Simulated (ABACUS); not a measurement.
# ScTe under changes of volume

One of the cells (24.776 Å³/atom); the others are scaled copies at fixed shape and fractional positions:

```
Te Sc
1.0
     4.12200    0.00000    0.00000
    -2.06100    3.56976    0.00000
     0.00000    0.00000    6.73500
Te Sc
2 2
Direct
  0.66667 0.33333 0.75000
  0.33333 0.66667 0.25000
  0.00000 0.00000 0.50000
  0.00000 0.00000 0.00000
```

- Program: ABACUS 3.10.1
- Functional: PBE
- Potentials or basis: PseudoDojo NC SR 0.4.1 PBE standard
- Cutoff: 1361 eV
- Density cutoff: 5442 eV
- Basis: DZP LCAO (the cutoffs set its grid)
- k mesh: 8 × 8 × 4
- Occupations: fermi-dirac, width 0.05 eV
- Spin: no spin polarisation

| volume (Å³/atom) | energy over the lowest point (meV/atom) | pressure (GPa) |
| --- | --- | --- |
| 23.289 | 76.42 | 9.5 |
| 23.785 | ? | ? |
| 24.280 | 30.36 | 5.6 |
| 24.776 | 15.84 | 3.9 |
| 25.271 | 6.26 | 2.4 |
| 25.767 | 1.12 | 1.0 |
| 26.262 | 0.00 | -0.2 |

**Question.** What does the run at 23.785 Å³/atom give?

**Answer.** Energy over the lowest point 50.37 meV/atom; pressure 7.4 GPa.

Worked out: A Birch-Murnaghan fit of order 3 (a polynomial in V^(-2/3)) to the other rows has its minimum at 26.16 Å³/atom with B0 = V·E''(V) = 63 GPa and B' = 4.4 at fixed shape and positions, which overstates the stiffness. It gives 50.33 meV/atom at 23.785 Å³/atom, against the run's 50.37, and -dE/dV = 7.4 GPa, against 7.4.

Energies are extrapolated to zero smearing.

Caveats: the atomic orbitals were generated for these runs and aren't a published set; the basis of atomic orbitals isn't converged, which shifts pressures, moduli and gaps.

Run times: 7 timed runs behind this (PBE equation of state; inputs of 4 atoms) took 10 to 13 s of wall time each (median 11 s), on 4 MPI ranks of AMD EPYC 7B13 (Zen 3). Launch command: `OMP_NUM_THREADS=1 mpirun -np 4 abacus > log`. The hosts were shared, so the times are rough.
